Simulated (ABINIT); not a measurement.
# HgSe (F-43m) in ABINIT: settings compared, part 2 of 2

ABINIT 10.8.3 (patched build). Earlier steps stand in the parts before.

## 3. Band structure, HCTH407

Input file run.abi:

```
# Datasets: ground state, then fixed potential
ndtset 2

# Pseudopotentials
pp_dirpath "./"
pseudos "Hg.GGA_PBE-JTH.xml, Se.GGA_PBE-JTH.xml"

# Structure
acell 4.2977950161 4.2977950161 4.2977950161 Angstrom
rprim
     0.0000000000     0.7071067812     0.7071067812
     0.7071067812     0.0000000000     0.7071067812
     0.7071067812     0.7071067812     0.0000000000
ntypat 2
znucl 80 34
natom 2
typat 1 2
xcart
     0.0000000000     0.0000000000     0.0000000000
     8.6143165391     8.6143165391     8.6143165391

# Plane-wave basis
ecut 20.0
pawecutdg 40.0

# Exchange and correlation
ixc 27

# Bands and occupations
occopt 3
tsmear 0.05 eV

# SCF cycle
nstep 100

# Output
iomode 3
prtwf 0
prteig 0
prtebands 0
enunit 1
prtden1 1
prtvha1 1
prtvclmb1 1
prtpot1 1

# Dataset 1
kptopt1 1
ngkpt1 8 8 8
nshiftk1 1
shiftk1 0.0 0.0 0.0
nband1 13
tolvrs1 1.0e-9

# Dataset 2: bands along G-X-W-K-G-L-U-W-L-K
iscf2 -2
getden2 1
nband2 17
nbdbuf2 2
tolwfr2 1.0e-12
kptopt2 -9
ndivsm2 5
prteig2 1
prtvol2 -3
kptbounds2
     0.0000000000     0.0000000000     0.0000000000
     0.5000000000     0.0000000000     0.5000000000
     0.5000000000     0.2500000000     0.7500000000
     0.3750000000     0.3750000000     0.7500000000
     0.0000000000     0.0000000000     0.0000000000
     0.5000000000     0.5000000000     0.5000000000
     0.6250000000     0.2500000000     0.6250000000
     0.5000000000     0.2500000000     0.7500000000
     0.5000000000     0.5000000000     0.5000000000
     0.3750000000     0.3750000000     0.7500000000
```

Potentials or basis: JTH PAW PBE v2.0.

On the command line:

```bash
$ abinit run.abi > log 2>&1
```

run.abo:

```text
.Version 10.8.3 of ABINIT
 DATASET    1 : space group F-4 3 m (#216); Bravais cF (face-center cubic)
================================================================================
 Values of the parameters that define the memory need for DATASET  1.
     intxc =       0    ionmov =       0      iscf =       7    lmnmax =      18
     lnmax =       6     mgfft =      36  mpssoang =       3    mqgrid =    3001
     natom =       2  nloc_mem =       2    nspden =       1   nspinor =       1
    nsppol =       1      nsym =      24    n1xccc =       1    ntypat =       2
    occopt =       3   xclevel =       2
       mpw =        1634          nfft =       46656          nkpt =          29
 PAW method is used; the additional fine FFT grid is defined by:
   mgfftf=        48    nfftf =    110592
================================================================================
================================================================================

 DATASET    2 : space group F-4 3 m (#216); Bravais cF (face-center cubic)
================================================================================
 Values of the parameters that define the memory need for DATASET  2.
     intxc =       0    ionmov =       0      iscf =      -2    lmnmax =      18
     lnmax =       6     mgfft =      36  mpssoang =       3    mqgrid =    3001
     natom =       2  nloc_mem =       2    nspden =       1   nspinor =       1
    nsppol =       1      nsym =      24    n1xccc =       1    ntypat =       2
    occopt =       3   xclevel =       2
[... 1003 lines left out ...]
 kpt#   4, nband= 17, wtk=  1.00000, kpt=  0.1071  0.0000  0.1071 (reduced coord)
 -12.15537   -6.19669   -6.16861   -6.16861   -5.55886   -5.53263   -0.47028    0.84067
   0.84067    2.11961    6.36758    7.34209    7.34209   11.25312   11.61662   12.86769
  14.21323
 kpt#   5, nband= 17, wtk=  1.00000, kpt=  0.1429  0.0000  0.1429 (reduced coord)
[... 317 lines left out ...]
  -0.30625    4.05947    6.63759    8.78615    8.88441   10.94965   12.83701   14.33367
  15.30456
 kpt#  85, nband= 17, wtk=  1.00000, kpt=  0.4028  0.4028  0.6944 (reduced coord)
 -11.66740   -5.97885   -5.88094   -5.62629   -5.50363   -5.05754   -3.95127   -1.47604
  -0.43101    4.20204    6.45225    9.02316    9.18870   10.56422   12.82618   14.86546
  15.80838
 kpt#  86, nband= 17, wtk=  1.00000, kpt=  0.3889  0.3889  0.7222 (reduced coord)
 -11.65187   -5.96950   -5.85233   -5.64688   -5.49869   -5.02127   -3.97121   -1.56127
  -0.54321    4.27409    6.25855    9.37453    9.47108   10.21433   12.88931   15.19243
  16.24081
 kpt#  87, nband= 17, wtk=  1.00000, kpt=  0.3750  0.3750  0.7500 (reduced coord)
 -11.64261   -5.96457   -5.83142   -5.66869   -5.49091   -5.00292   -3.98725   -1.56040
  -0.63528    4.29632    6.05384    9.70624    9.74552    9.97477   13.03627   15.22498
  15.96027

== END DATASET(S) ==============================================================
================================================================================

 -outvars: echo values of variables after computation  --------
            acell      8.1216555257E+00  8.1216555257E+00  8.1216555257E+00 Bohr
           etotal1    -5.2277803137E+01
            fcart1    -0.0000000000E+00 -0.0000000000E+00 -0.0000000000E+00
                      -0.0000000000E+00 -0.0000000000E+00 -0.0000000000E+00
            rprim      0.0000000000E+00  7.0710678120E-01  7.0710678120E-01
                       7.0710678120E-01  0.0000000000E+00  7.0710678120E-01
                       7.0710678120E-01  7.0710678120E-01  0.0000000000E+00
           strten1    -2.2718333827E-04 -2.2718333827E-04 -2.2718333827E-04
                       0.0000000000E+00  0.0000000000E+00  0.0000000000E+00
           xangst      0.0000000000E+00  0.0000000000E+00  0.0000000000E+00
                       4.5585000001E+00  4.5585000001E+00  4.5585000001E+00
             xred      0.0000000000E+00  0.0000000000E+00  0.0000000000E+00
                       7.5000000000E-01  7.5000000000E-01  7.5000000000E-01
 Calculation completed.
```

What came out:

```yaml
Free_energy: -1422.5515 eV
Pressure: 6.7 GPa
Band_gap_on_the_k_mesh: none (metal or under the smearing width)
Valence_electrons_inside_the_program's_atomic_spheres: Hg 10.05; Se 3.99
```

Levels at the corners of the path, in eV from the Fermi level:
| point | band 6 | band 7 | band 8 | band 9 | band 10 | band 11 | band 12 | band 13 |
| --- | --- | --- | --- | --- | --- | --- | --- | --- |
| Γ | -6.73 | -0.71 | -0.06 | -0.06 | -0.06 | 5.77 | 5.77 | 5.77 |
| X | -6.33 | -5.07 | -2.21 | -2.21 | 2.94 | 3.50 | 9.05 | 10.10 |
| W | -6.12 | -5.22 | -2.58 | -2.34 | 3.66 | 5.58 | 6.47 | 8.09 |
| K | -6.19 | -5.18 | -2.75 | -1.82 | 3.11 | 4.86 | 8.52 | 8.56 |
| Γ | -6.73 | -0.71 | -0.06 | -0.06 | -0.06 | 5.77 | 5.77 | 5.77 |
| L | -6.39 | -5.33 | -0.97 | -0.97 | 1.34 | 6.56 | 6.56 | 7.49 |
| U | -6.19 | -5.18 | -2.75 | -1.82 | 3.11 | 4.86 | 8.52 | 8.56 |
| W | -6.12 | -5.22 | -2.58 | -2.34 | 3.66 | 5.58 | 6.47 | 8.09 |
| L | -6.39 | -5.33 | -0.97 | -0.97 | 1.34 | 6.56 | 6.56 | 7.49 |
| K | -6.19 | -5.18 | -2.75 | -1.82 | 3.11 | 4.86 | 8.52 | 8.56 |

Caveat: the PAW data sets were made with another functional, which shifts forces and pressure a little; spin-orbit coupling is left out, which moves the levels of the heavy elements.

## 4. Band structure, LDA

run.abi, as its differences from that of step 3:

```diff
@@ -1,10 +1,7 @@
-# Datasets: ground state, then fixed potential
 ndtset 2
 
-# Pseudopotentials
 pp_dirpath "./"
-pseudos "Hg.GGA_PBE-JTH.xml, Se.GGA_PBE-JTH.xml"
+pseudos "Hg.LDA_PW-JTH.xml, Se.LDA_PW-JTH.xml"
 
-# Structure
-acell 4.2977950161 4.2977950161 4.2977950161 Angstrom
+acell 8.1216555201 8.1216555201 8.1216555201
 rprim
@@ -17,7 +14,6 @@
 typat 1 2
-xcart
+xred
      0.0000000000     0.0000000000     0.0000000000
-     8.6143165391     8.6143165391     8.6143165391
+     0.7500000000     0.7500000000     0.7500000000
 
-# Plane-wave basis
 ecut 20.0
@@ -25,6 +21,4 @@
 
-# Exchange and correlation
-ixc 27
+ixc 7
 
-# Bands and occupations
 occopt 3
@@ -32,6 +26,4 @@
 
-# SCF cycle
 nstep 100
 
-# Output
 iomode 3
@@ -40,9 +32,4 @@
 prtebands 0
-enunit 1
 prtden1 1
-prtvha1 1
-prtvclmb1 1
-prtpot1 1
 
-# Dataset 1
 kptopt1 1
@@ -54,3 +41,2 @@
 
-# Dataset 2: bands along G-X-W-K-G-L-U-W-L-K
 iscf2 -2
@@ -61,3 +47,3 @@
 kptopt2 -9
-ndivsm2 5
+ndivsm2 6
 prteig2 1
```

Potentials or basis: JTH PAW LDA v2.0.

On the command line:

```bash
$ abinit run.abi > log 2>&1
```

Hardware: 1 thread of Arm Neoverse V2, shared host.

It converged, with:

| Item | Value |
| --- | --- |
| Free energy | -1417.0551 eV |
| Pressure | -0.3 GPa |
| Band gap on the k mesh | none (metal or under the smearing width) |
| Valence electrons inside the program's atomic spheres | Hg 9.98; Se 3.90 |

Levels at the corners of the path, in eV from the Fermi level:
| point | band 5 | band 6 | band 7 | band 8 | band 9 | band 10 | band 11 | band 12 | band 13 | band 14 |
| --- | --- | --- | --- | --- | --- | --- | --- | --- | --- | --- |
| Γ | -6.49 | -6.49 | -1.21 | -0.05 | -0.05 | -0.05 | 5.34 | 5.34 | 5.34 | 8.20 |
| X | -6.37 | -6.13 | -5.22 | -2.39 | -2.39 | 2.61 | 2.74 | 8.18 | 9.66 | 9.66 |
| W | -6.54 | -5.87 | -5.44 | -2.86 | -2.52 | 3.49 | 4.93 | 5.88 | 7.23 | 10.01 |
| K | -6.43 | -5.96 | -5.39 | -3.00 | -1.96 | 2.75 | 4.29 | 7.70 | 8.10 | 8.19 |
| Γ | -6.49 | -6.49 | -1.21 | -0.05 | -0.05 | -0.05 | 5.34 | 5.34 | 5.34 | 8.20 |
| L | -6.44 | -6.17 | -5.67 | -1.04 | -1.04 | 0.89 | 6.11 | 6.11 | 6.74 | 8.95 |
| U | -6.43 | -5.96 | -5.39 | -3.00 | -1.96 | 2.75 | 4.29 | 7.70 | 8.10 | 8.19 |
| W | -6.54 | -5.87 | -5.44 | -2.86 | -2.52 | 3.49 | 4.93 | 5.88 | 7.23 | 10.01 |
| L | -6.44 | -6.17 | -5.67 | -1.04 | -1.04 | 0.89 | 6.11 | 6.11 | 6.74 | 8.95 |
| K | -6.43 | -5.96 | -5.39 | -3.00 | -1.96 | 2.75 | 4.29 | 7.70 | 8.10 | 8.19 |

Caveat: spin-orbit coupling is left out, which moves the levels of the heavy elements.

## 5. Overview

```csv
level,potentials or basis,gap on the mesh (eV),pressure (GPa)
LDA-PZ,JTH PAW LDA v2.0,none,-0.3
HCTH407,JTH PAW PBE v2.0,none,6.7
LDA,JTH PAW LDA v2.0,none,-0.3
```

Alike in all rows: task band structure; no spin polarisation; cell as given; k mesh 8 × 8 × 8; cutoff (eV) 544; smearing fermi-dirac 0.05 eV.

Caveats: spin-orbit coupling is left out, which moves the levels of the heavy elements; the PAW data sets were made with another functional, which shifts forces and pressure a little (some runs).

Absolute energies hang on the potentials; compare differences alone.
